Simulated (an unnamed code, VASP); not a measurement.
# PtSe2: VASP beside the unnamed code, part 2 of 2

Wanted: the spread between two codes on one cell, functional and k mesh. The cell is taken from a series of runs on this material, whose earlier steps may have relaxed, scaled, displaced or heated it; both programs get it as it stands.

VASP 6.6.1 and the unnamed code.

So far: Starting point; VASP: single point, PBE, spin-orbit coupling.

## 3. The unnamed code: single point, PBE, spin-orbit coupling

Level of this step: the unnamed code beside VASP: Kohn-Sham DFT, plane waves, PBE, spin-orbit coupling (unnamed code).

The unnamed code runs on its fully relativistic PAW (standard-fr) files.

The same cell, functional, mesh and smearing now go to the unnamed code, which takes its cutoff from its data sets.

Contents of input.yaml:

```yaml
crystal:
  lattice:
    - [3.7370364377, 0.0, 0.0]
    - [-1.8685182188, 3.2363684899, 0.0]
    - [0.0, 0.0, 38.2]
  atoms:
    - { symbol: Se, position: [0.6666666667, 0.3333333333, 0.4017085392] }
    - { symbol: Pt, position: [0.0, 0.0, 0.4363005368] }
    - { symbol: Se, position: [0.3333333333, 0.6666666667, 0.4699591123] }
    - { symbol: Se, position: [0.6666666667, 0.3333333333, 0.5300408877] }
    - { symbol: Pt, position: [0.0, 0.0, 0.5636994632] }
    - { symbol: Se, position: [0.3333333333, 0.6666666667, 0.5982914608] }
  periodic: [true, true, false]
kpoints:
  mp_grid: { grid: [6, 6, 1] }
  band_path:
    path:
      - [0.0, 0.0, 0.0]
      - [0.5, 0.0, 0.0]
      - [0.3333333333, 0.3333333333, 0.0]
      - [0.1, 0.0, 0.0]
      - [0.25, 0.0, 0.0]
      - [0.1, 0.1, 0.0]
    npoints: 1
hamiltonian:
  xc: pbe
scf:
  occupations: { method: fermi_dirac, width: 0.02 }
  n_extra_bands: 12
magnetization:
  noncollinear: true
  spin_orbit: true
output:
  eigenvalues: true
  forces: true
  stress: true
```

Started as:

```console
$ dft run input.yaml --threads 3 --pin off --max-ram 92160MiB --backend cuda --events-out ev --progress --plain --runs-dir out --devices 1 --max-vram 13GiB
```

Numbers of over 12 decimals in the logs are rounded to 6 here.

Output:

```text
scf.n_extra_bands = 12 over 100 filled bands (N_el = 100.0): the run solves 112 bands
GPUs: using 1 of 1 available (devices: 1).
Engine: dft, x86_64-unknown-linux-gnu
Pseudopotentials: kind: paw_fr
Pseudopotential: Se, paw_fr, valence charge 16, recommended cutoff 420 eV (normal), Se.paw#standard-fr
Pseudopotential: Pt, paw_fr, valence charge 18, recommended cutoff 420 eV (normal), Pt.paw#standard-fr
Functional definition: PBE
  parameter kappa = 0.804
  parameter beta = 0.066725
  exchange = pbe_x(kappa = kappa, mu = beta*pi^2/3)
  correlation = pbe_c(beta = beta)
non-collinear run that drives no moment, with spin-orbit: no starting moment large enough to seed its density (crystal.atoms[].spin), no starting occupations that ask for one, no magnetisation constraint and no magnetic field, so the semilocal B_xc is pinned to zero
device memory: the entry about to start is reckoned to put 7.9 GiB on a device that reports 43.4 GiB free (of which the cap on the GPU budget leaves the run 13.0 GiB)
GPU FFT provider: cuFFT
GPU libraries: cuBLAS 13.8.2, cuFFT 12.4.0, cuSOLVER 12.3.4
Crystal: 6 atoms, lattice volume = 462.007 Å³
Basis set: ecut = 420 eV, 9067 PW (Γ), exchange–correlation on 50×50×512 points (8 copies of the dense FFT grid, shifted against one another)
Bands: 112, of which v1, the nominal top of the filled ones, is band 100 counted from 1 (99 counted from 0)
Symmetry: 12 space group operations + 12 with time reversal
Magnetic group: BNS 164.86 (UNI 1316), of the structure as read, at distance tolerance 7.7e-5 Å
k-points: 7 of 36
Projection manifold: j_resolved (fully-relativistic pseudo-atomic orbitals)
Non-local potential: Se, projectors of the file, l = 0: 2, l = 1: 4, l = 2: 6, l = 3: 2
Non-local potential: Pt, projectors of the file, l = 0: 3, l = 1: 4, l = 2: 4, l = 3: 2
PAW form: soft (Blöchl's): semilocal exchange-correlation on the pseudo side does not see the compensation charge
PAW one-centre angular grid: Se, 590 points (default); XC on 96 Gauss nodes
PAW one-centre angular grid: Pt, 590 points (default); XC on 64 Gauss nodes
Initial density: superposition of atomic densities (neutral atoms: chi_scale 0, normalization atom)
Initial wavefunctions: pseudopotential atomic-orbital guess
GPU buffer pool allocated for 160000 grid points (all kernels)
GPU transforms: local potential and band sums: pruned to the plane-wave sphere, on 25×25×256
Functional: x = pbe(κ = 0.804, μ = 0.219515), c = pbe(β = 0.066725)
SCF iter   1: F=—  HF=-46996.050708 eV  |F-HF|=—  |Δ(HF+E_count)|=         —  Δρ=4.23e-2  dr2=8.86e0  dr2_m=0.00e0 (ungated)  ethr=3.10e-3  |M|=0.00e0 ∫|m|=0.00e0 μB  |m|>n=0.0e0 m-floor=0.0e0 τ_xc=0.0e0  β_m=0.30  ⟨swp⟩=13.7  Hψ=2521  notcnv=0
preconditioner: auto → Resta (q_TF=auto, 2.114 Å⁻¹)  ε∞=3.0  [insulator: Δε(μ)=1.045 eV  Ē_g=8.152 eV  σ=0.020 eV  W_gap=1.00  n_scr=90 (ndim 8)  ℏωp=11.5 eV  f_vac=0.715  D(μ)=0.00/eV (n_scr^D=0)  ε∞_Penn≈3.0  vacuum switching on, ρ_ref=4.8e-3 e/Å³]
spin=Noncollinear: Resta preconditioning applied to the charge; magnetization (m_x, m_y, m_z) channels mix plain (no charge-response kernel on spin).
SCF iter   2: F=—  HF=-46994.564472 eV  |F-HF|=—  |Δ(HF+E_count)|=    1.49e0  Δρ=1.62e-2  dr2=4.57e-1  dr2_m=0.00e0 (ungated)  ethr=3.10e-3  |M|=0.00e0 ∫|m|=0.00e0 μB  |m|>n=0.0e0 m-floor=0.0e0 τ_xc=0.0e0  β_m=0.31  ⟨swp⟩=3.0  Hψ=759  notcnv=0  defer=28
SCF iter   3: F=—  HF=-46994.521298 eV  |F-HF|=—  |Δ(HF+E_count)|=   4.32e-2  Δρ=1.13e-2  dr2=2.24e-1  dr2_m=0.00e0 (ungated)  ethr=4.57e-4  |M|=0.00e0 ∫|m|=0.00e0 μB  |m|>n=0.0e0 m-floor=0.0e0 τ_xc=0.0e0  β_m=0.66  ⟨swp⟩=2.0  Hψ=569  notcnv=0  defer=28
SCF iter   4: F=—  HF=-46994.534922 eV  |F-HF|=—  |Δ(HF+E_count)|=   1.36e-2  Δρ=3.30e-3  dr2=4.11e-1  dr2_m=0.00e0 (ungated)  ethr=2.24e-4  |M|=0.00e0 ∫|m|=0.00e0 μB  |m|>n=0.0e0 m-floor=0.0e0 τ_xc=0.0e0  β_m=0.47  ⟨swp⟩=3.0  Hψ=705  notcnv=0  defer=28
SCF iter   5: F=—  HF=-46994.500944 eV  |F-HF|=—  |Δ(HF+E_count)|=   3.40e-2  Δρ=6.77e-4  dr2=4.45e-3  dr2_m=0.00e0 (ungated)  ethr=2.24e-4  |M|=0.00e0 ∫|m|=0.00e0 μB  |m|>n=0.0e0 m-floor=0.0e0 τ_xc=0.0e0  β_m=0.55  ⟨swp⟩=3.0  Hψ=585  notcnv=0  defer=28
SCF iter   6: F=—  HF=-46994.500124 eV  |F-HF|=—  |Δ(HF+E_count)|=   8.20e-4  Δρ=2.84e-4  dr2=1.26e-3  dr2_m=0.00e0 (ungated)  ethr=4.45e-6  |M|=0.00e0 ∫|m|=0.00e0 μB  |m|>n=0.0e0 m-floor=0.0e0 τ_xc=0.0e0  β_m=0.60  ⟨swp⟩=3.7  Hψ=994  notcnv=0  defer=28
SCF iter   7: F=—  HF=-46994.499078 eV  |F-HF|=—  |Δ(HF+E_count)|=   1.05e-3  Δρ=1.18e-4  dr2=1.30e-4  dr2_m=0.00e0 (ungated)  ethr=1.26e-6  |M|=0.00e0 ∫|m|=0.00e0 μB  |m|>n=0.0e0 m-floor=0.0e0 τ_xc=0.0e0  β_m=0.74  ⟨swp⟩=2.6  Hψ=499  notcnv=0  defer=28
SCF iter   8: F=—  HF=-46994.499267 eV  |F-HF|=—  |Δ(HF+E_count)|=   1.89e-4  Δρ=2.19e-5  dr2=3.58e-6  dr2_m=0.00e0 (ungated)  ethr=1.30e-7  |M|=0.00e0 ∫|m|=0.00e0 μB  |m|>n=0.0e0 m-floor=0.0e0 τ_xc=0.0e0  β_m=0.77  ⟨swp⟩=3.1  Hψ=669  notcnv=0  defer=28
SCF iter   9: F=—  HF=-46994.499479 eV  |F-HF|=—  |Δ(HF+E_count)|=   2.12e-4  Δρ=4.75e-6  dr2=2.21e-7  dr2_m=0.00e0 (ungated)  ethr=3.58e-9  |M|=0.00e0 ∫|m|=0.00e0 μB  |m|>n=0.0e0 m-floor=0.0e0 τ_xc=0.0e0  β_m=0.82  ⟨swp⟩=3.3  Hψ=877  notcnv=0  defer=28
SCF iter  10: F=-46994.499480 eV  HF=-46994.499480 eV  |F-HF|=5.38e-8  |Δ(HF+E_count)|=   4.81e-7  Δρ=1.04e-6  dr2=8.03e-9  dr2_m=0.00e0 (ungated)  ethr=1.00e-10  |M|=0.00e0 ∫|m|=0.00e0 μB  |m|>n=0.0e0 m-floor=0.0e0 τ_xc=0.0e0  ⟨swp⟩=18.1  Hψ=2145  notcnv=0
SCF 1 converged in 10 iterations: F = -46994.499480 eV  dr2 = 8.03e-9
  greatest PAW one-centre occupation: 1.000 electrons in one spin orbital (limit 2), on the Pt atom at site 4 (counted from 0), in its partial waves of l = 0
device memory: the entry about to start is reckoned to put 5.1 GiB on a device that reports 42.4 GiB free (of which the cap on the GPU budget leaves the run 13.0 GiB)
NSCF: frozen V_eff on 6 k-points
SCF converged after 10 iterations
Magnetization: |M| = 0.0000 μB,  M = (+0.0000, +0.0000, +0.0000) μB
Absolute magnetization: 0.0000 μB (∫|m|)
  site 0: m = (+0.0000, +0.0000, +0.0000) μB, |m| = 0.0000 μB  (R = 1.04 Å)
  site 1: m = (+0.0000, +0.0000, +0.0000) μB, |m| = 0.0000 μB  (R = 1.04 Å)
  site 2: m = (+0.0000, +0.0000, +0.0000) μB, |m| = 0.0000 μB  (R = 1.04 Å)
  site 3: m = (+0.0000, +0.0000, +0.0000) μB, |m| = 0.0000 μB  (R = 1.04 Å)
  site 4: m = (+0.0000, +0.0000, +0.0000) μB, |m| = 0.0000 μB  (R = 1.04 Å)
  site 5: m = (+0.0000, +0.0000, +0.0000) μB, |m| = 0.0000 μB  (R = 1.04 Å)
Free energy (F): -46994.499480 eV
Harris-Foulkes:  -46994.499480 eV  (|F-HF|=5.38e-8)
Internal energy: -46994.499480 eV  (E = F + TS)
E sigma→0 (E₀):  -46994.499480 eV
Entropy (-TS):   -0.000000 eV (-0.000 meV/atom)
Fermi energy:    -4.699040 eV
--- Per-component energies (eV) ---
  E_band       = -3719.006741
  E_kinetic    = 1747.527955
  E_local      = -495566.583804  (includes V_loc(G=0)·N_el)
  E_nonlocal   = -2003.736785
  E_hartree    = 246400.160907
  E_xc         = -940.838285
  E_vxc        = -999.177092  (∫ρ·V_xc dr)
  E_paw        = -26610.050353  (= ΣΔE_a)
  E_vpaw       = 302.621177  (= ΣTr[D̂ρ^β])
  E_aug_tail   = -0.002041  (compensation charges beyond the density's cutoff)
  E_ewald      = 229979.022926
  E_smearing   = -0.000000  (= −TS)
  E_closure    = -0.000000  (closes the sum)
  Σ components = -46994.499480   (vs F -46994.499480, Δ=0.00e0)
--- Forces (eV/Å), atoms counted from 1 ---
  atom   1  Se    -0.00000000    -0.00000000    -0.12604190
  atom   2  Pt    -0.00000000     0.00000000    -0.13220061
  atom   3  Se    -0.00000000     0.00000000    -0.04969845
  atom   4  Se     0.00000000    -0.00000000     0.04969845
  atom   5  Pt     0.00000000    -0.00000000     0.13220061
  atom   6  Se     0.00000000     0.00000000     0.12604190
  max |Σ_I F_I| component: 2.78e-17 eV/Å
--- 2D stress c σ (N/m, compression-positive) ---
        3.194047       0.000000       0.000000
        0.000000       3.194047       0.000000
        0.000000       0.000000       0.000000
  P = ½ c Tr σ = 3.1940 N/m
--- Band table (eV; the first three rows and the last of 7) ---
  k-point 0: bands = [... 96 lower, -5.5118, -5.5118, -4.9953, -4.9953, -3.1990, -3.1990, -3.1348, -3.1348, ... 8 higher]
  k-point 1: bands = [... 96 lower, -5.7370, -5.7370, -5.1243, -5.1243, -3.9557, -3.9557, -3.6171, -3.6171, ... 8 higher]
  k-point 2: bands = [... 96 lower, -6.4478, -6.4478, -5.7099, -5.7099, -4.2891, -4.2891, -3.6125, -3.6125, ... 8 higher]
  k-point 6: bands = [... 96 lower, -6.6223, -6.6223, -6.4472, -6.4472, -4.3880, -4.3880, -4.3181, -4.3181, ... 8 higher]
```

The job ended after 11 s (1 × NVIDIA H100 80GB HBM3 (shared by up to 6 runs) with 3 threads of AMD EPYC 7R13 (Zen 3), shared host; peak memory 1.3 GiB).

## 4. Side by side

Known differences besides the potentials themselves: spin-orbit coupling enters by fully relativistic files in the unnamed code and inside the spheres in VASP; the unnamed code cuts the interaction across the vacuum, VASP repeats the sheet with a dipole correction (LDIPOL); the data sets hold 100 valence electrons in the unnamed code (on its fully relativistic PAW (standard-fr) files) and 44 in VASP; the cutoff is 420 eV in the unnamed code and 400 eV in VASP. Total energies have different zeros and are not compared.

Both answers:

```tsv
quantity	unnamed code	VASP	difference
gap on the k mesh (eV)	0.607	0.590	+0.018
```

Forces (eV/Å; atoms numbered as in POSCAR):

```tsv
atom	unnamed code x, y, z	VASP x, y, z
Se1	0.000, 0.000, -0.126	0.000, 0.000, -0.141
Se2	0.000, 0.000, -0.050	0.000, 0.000, -0.026
Se3	0.000, 0.000, 0.050	0.000, 0.000, 0.026
Se4	0.000, 0.000, 0.126	0.000, 0.000, 0.141
Pt5	0.000, 0.000, -0.132	0.000, 0.000, -0.133
Pt6	0.000, 0.000, 0.132	0.000, 0.000, 0.133
```

The forces differ by 9.3 meV/Å r.m.s., which is 14.2 % of the r.m.s. force of 0.065 eV/Å (both taken over all components). A gap on the mesh is an upper bound, since the band edges may lie between its points. Where the cell holds vacuum, a pressure given here is an average over it and none of the material.

## 5. Outcome

```
r.m.s. force difference (single point, PBE, spin-orbit coupling) : 9.3 meV/Å
```

What this shows: The r.m.s. force difference is 9.3 meV/Å (single point, PBE, spin-orbit coupling), within the 12 meV/Å picked in this series as the mark of a large difference. The data sets hold unlike numbers of valence electrons (100 in the unnamed code and 44 in VASP), so part of the differences may come from the potentials. How closely two codes agree says nothing of how well the functional describes the real material.

[Lines on the potential files, build, host, timing and source positions are cut from VASP's logs without a mark.]

[Logs are printed without paths, hosts, clocks, repeated set-up lines and the standing remarks that a program may print on its own settings, such as how far it seeks lower states.]

[Hosts, paths, dates, database ids (printed as entryN), source tags and the programs' standing remarks are cut or masked in the printed files.]

[VASP runs that did not converge can be left out without a line of their own.]
